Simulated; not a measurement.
# GaN (P6_3mc), frozen normal mode

Level of theory: DFT r2SCAN, scalar-relativistic, plane waves, PAW. Cutoff 500 eV, Γ-centred 12×12×6 k-points, Gaussian smearing of 0.05 eV. No spin polarisation. Energies are free energies at this smearing, counted from the undisturbed cell; pressure is positive in compression.

Reference structure (as given, not relaxed at this level; it stands at 1.1 GPa):

```xyz
4
Lattice="3.1800 0.0000 0.0000 -1.5900 2.7540 0.0000 0.0000 0.0000 5.1660" Properties=species:S:1:pos:R:3 pbc="T T T"
Ga    0.0000    1.8360    0.0000
Ga    1.5900    0.9180    2.5830
N     0.0000    1.8360    1.9373
N     1.5900    0.9180    4.5203
```

A zone-centre mode of this cell is frozen in: each atom moves by x times its row below, so x is the largest displacement.
```
atom ux uy uz
 Ga1  -0.201  0.000  0.000
 Ga2  -0.201  0.000  0.000
  N3   1.000  0.000  0.000
  N4   1.000  0.000  0.000
```

```tsv
x (Å)	ΔE (meV/cell)	force along the mode (eV/Å)	pressure (GPa)	gap on the mesh (eV)
-0.3000	1859.7	13.55	15.9	2.09
-0.1500	432.3	5.91	4.6	2.19
0.0000	0.0	0.00	1.1	2.38
0.0375	26.4	-1.41	1.3	2.35
0.0750	106.0	-2.85	?	?
0.1125	240.5	-4.34	3.0	2.24
0.1875	685.1	?	6.6	?
0.2250	1003.4	-9.41	9.2	2.12
0.2625	1392.7	-11.39	12.3	2.10
```

By symmetry 0.3000 repeats -0.3000, -0.2250 repeats 0.2250, 0.1500 repeats -0.1500, -0.0750 repeats 0.0750 in energy, with the opposite slope along the path.

Task: Give the withheld values.

Result: pressure (GPa) at x (Å) = 0.0750: 1.9; gap on the mesh (eV) at x (Å) = 0.0750: 2.30; force along the mode (eV/Å) at x (Å) = 0.1875: -7.59; gap on the mesh (eV) at x (Å) = 0.1875: 2.15.

Cost: 9 of the runs behind this (r2SCAN single point; inputs of 4 atoms) took 5.3 to 10 s of wall time each (median 7.7 s), on 2 threads of AMD EPYC 9R45 (Zen 5) or Intel Xeon 6975P-C (Granite Rapids). Launch command: `dft run input.yaml --threads 2 --pin off --max-ram 5120MiB --backend cpu --events-out ev --progress --plain --runs-dir out`. The hosts were shared, and the program was a development build.
